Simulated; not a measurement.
GaP, 4 atoms in the cell. Symmetry: P6_3mc, No. 186, hexagonal system. Conventional cell: a = 3.842 Å, b = 3.842 Å, c = 6.333 Å, α = 90.00°, β = 90.00°, γ = 120.00°. Around Ga (site symmetry 3m) lie 4 P at 2.36 to 2.37 Å. P (site symmetry 3m) is surrounded by 4 Ga at 2.36 to 2.37 Å. Measurements of this composition are mostly on another form, of space group No. 216.

```yaml
Program: an electronic-structure code
Task: relaxation of cell and atoms
Functional: rPW86-PBE
Potentials_or_basis: built-in PAW
Cutoff: "420 eV (not typed: the program's choice for these potentials)"
k_mesh: 8 × 8 × 4
Occupations: fermi-dirac, width 0.05 eV
Spin: no spin polarisation
```

Potentials or basis: built-in PAW.

Command:

```sh
$ dft run input.yaml --threads 2 --pin off --max-ram 5120MiB --backend cpu --events-out ev --progress --plain --runs-dir out
```

Hardware: 2 threads of Arm Neoverse V1 (shared host).

Question: How long does it take, and how much memory?

Answer: It took 13 s on 2 threads of Arm Neoverse V1, with other jobs on the host, peak memory 0.35 GiB. Counts: scf iterations 31, plane waves 1713, k points 30, bands 22, ion steps 5.
